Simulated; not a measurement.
CsH, DFT, r2SCAN, all-electron PAW with datasets made for the crystal, scalar-relativistic, run on 1 thread of Arm Neoverse V2 on a shared host.

The cell is the one relaxed in the Materials Project (mp-1057286), not relaxed further here; entries there can be hypothetical. The listed cell was then made from it by scaling, straining or moving an atom.

Command: `dft run input.yaml --threads 1 --pin off --max-ram 2048MiB --backend cpu --events-out ev --progress --plain --runs-dir out`

```yaml
crystal:
  lattice:
    - [0.0, 3.1266626755, 3.1266626755]
    - [3.1266626755, 0.0, 3.1266626755]
    - [3.1266626755, 3.1266626755, 0.0]
  atoms:
    - { symbol: Cs, position: [0.0, 0.0, 0.0] }
    - { symbol: H, position: [0.5, 0.5, 0.5] }
kpoints:
  mp_grid: { grid: [7, 7, 7] }
scf:
  occupations: { method: fermi_dirac, width: 0.02 }
hamiltonian:
  xc: r2scan
  pseudopotentials: { kind: all_electron, datasets: crystal }
output:
  forces: true
  stress: true
  eigenvalues: true
  efg: { contact_densities: true }
```

Question: How large is the problem that the program sets up?

Answer: 20 irreducible k-points, 725 plane waves at Γ, 14 bands.

Question: Estimate the wall time and the peak memory.

Answer: 12 s of wall time for 12 SCF iterations, with a peak of 0.58 GiB. Times on shared machines scatter by tens of per cent.

Question: And the same cell and mesh by full-potential LAPW, asked for forces, stress, eigenvalues, on the same hardware?

Answer: 4.5 s, peak memory 0.26 GiB.

Question: And the same cell and mesh by PAW (frozen-core files), asked for forces, stress, eigenvalues, efg, write_density, write_potential, elf, on the same hardware?

Answer: 5.6 s, peak memory 0.52 GiB.
